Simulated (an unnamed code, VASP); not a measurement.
This is a calculation of HfO2 for the unnamed code.

The input input.yaml:

```yaml
crystal:
  lattice:
    - [0.0, 2.5575, 2.5575]
    - [2.5575, 0.0, 2.5575]
    - [2.5575, 2.5575, 0.0]
  atoms:
    - { symbol: Hf, position: [0.0, 0.0, 0.0] }
    - { symbol: O, position: [0.75, 0.75, 0.75] }
    - { symbol: O, position: [0.25, 0.25, 0.25] }
hamiltonian:
  xc: pbe
  pseudopotentials: { kind: paw }
kpoints:
  mp_grid: { grid: [9, 9, 9] }
scf:
  occupations: { method: gaussian, width: 0.013 }
output:
  forces: true
  stress: true
  eigenvalues: true
```

Potentials or basis: unnamed-code PAW.

Run with:

```bash
$ dft run input.yaml --threads 2 --pin off --max-ram 5632MiB --backend cpu --events-out ev --progress --plain --runs-dir out
```

Problem. Translate it to VASP 6.6.1. Potentials there: VASP PAW PBE potentials, release 64 (Hf_pv, O).

Solution. As run (the cutoff follows the program's own potentials):

File INCAR:

```
SYSTEM = HfO2
PREC     = Accurate       ! precision mode
ENCUT    = 520            ! plane-wave cutoff, eV
EDIFF    = 1E-6           ! SCF threshold, eV
ISMEAR   = 0              ! smearing method
SIGMA    = 0.013000000000000001 ! smearing width, eV
LREAL    = .FALSE.        ! projectors in reciprocal space
LASPH    = .TRUE.         ! aspherical terms in the spheres
NELM     = 100            ! most SCF steps
ALGO     = Normal         ! electronic algorithm
ISIF     = 2              ! what is computed and relaxed
LWAVE    = .FALSE.        ! write WAVECAR
LCHARG   = .TRUE.         ! write CHGCAR
GGA      = PE             ! functional
LELF     = .TRUE.         ! ELF
LVHAR    = .TRUE.       
NBANDS   = 18             ! bands
```

File KPOINTS:

```
Automatic mesh
0
G
  9 9 9
  0 0 0
```

POSCAR

```
HfO2
1.0
    0.0000000000      2.5575000000      2.5575000000
    2.5575000000      0.0000000000      2.5575000000
    2.5575000000      2.5575000000      0.0000000000
Hf O
1 2
Direct
    0.0000000000      0.0000000000      0.0000000000
    0.7500000000      0.7500000000      0.7500000000
    0.2500000000      0.2500000000      0.2500000000
```

Potentials or basis: VASP PAW PBE potentials, release 64 (Hf_pv, O).

Launch:

```sh
$ cat potpaw_PBE.64/Hf_pv/POTCAR potpaw_PBE.64/O/POTCAR > POTCAR
$ mpirun -np 1 vasp_std > vasp.out
```

Both were run:

|  | VASP | unnamed code | unnamed code less VASP |
| --- | --- | --- | --- |
| gap on the k mesh at the Fermi level (eV) | 3.84 | 3.83 | -0.008 |
| least direct gap on the mesh (eV) | 3.95 | 3.94 | -0.008 |
| pressure (GPa) | -6.0 | -2.5 | +3.53 |

The two sets of potentials don't hold the same shells in valence.

Caveats: spin-orbit coupling is left out, which moves the levels of the heavy elements; an odd mesh through Γ misses points on the zone boundary, where band edges often lie (VASP); odd divisions of the mesh miss points on the zone boundary, where band edges often lie, so the gap on the mesh can be too wide (unnamed code); the pressure holds a Pulay correction of +0.9 GPa for the finite cutoff (unnamed code). PBE gaps usually lie below the measured ones, often by a third to a half.

How long it took:

|  | unnamed code | VASP |
| --- | --- | --- |
| wall time | 0.72 s | not given |
| run on | 2 threads | 1 core |
| processor | Arm Neoverse V2 | Intel Xeon 6975P-C (Granite Rapids) |
| launch command | `dft run input.yaml --threads 2 --pin off --max-ram 5632MiB --backend cpu --events-out ev --progress --plain --runs-dir out` | `mpirun -np 1 vasp_std > vasp.out` |

Each run was timed once on a shared host, so it is rough. A time includes anything else that the run computed. The unnamed code was a development build.
